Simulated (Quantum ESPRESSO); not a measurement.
**P2W in Quantum ESPRESSO: tuning ranks x threads**

The system is P2W.

```
CELL_PARAMETERS angstrom
4.25000 -1.58400 0.00000
4.25000 1.58400 0.00000
-3.66134 0.00000 6.50659
ATOMIC_POSITIONS crystal
W 0.13621 0.18759 0.69999
W 0.83193 0.83204 0.28697
P 0.40550 0.39243 0.58376
P 0.60473 0.57669 0.39033
P 0.86821 0.85856 0.96777
P 0.11771 0.17126 0.02391
```

The cell isn't the ideal one: atoms moved at random, drawn with an rms of 0.1 Å.

- Program: Quantum ESPRESSO 7.5
- Task: single point
- Functional: PBE
- Potentials or basis: PseudoDojo 0.5 SR PBE standard
- Cutoff: 1007 eV
- Density cutoff: 4027 eV
- k mesh: 9 × 9 × 4
- Occupations: cold, width 0.1 eV
- Spin: no spin polarisation

These are the settings of the first run; the series varies ranks x threads, with any setting tied to it.

Hardware: Arm Neoverse N1.

```csv
ranks x threads,energy less the last converged row (meV/atom),SCF cycles,wall time (s)
16x1,0.00,12,120
8x2,0.00,12,150
4x4,0.00,12,420
2x8,0.00,12,830
1x16,timed out after 980 s,-,-
```

Fastest here: 16x1 (120 s); slowest of those that converged: 2x8 (830 s). These are single runs, one after another on one machine, so differences under about a fifth mean little.

Spin-orbit coupling is left out, which matters for the levels of W.
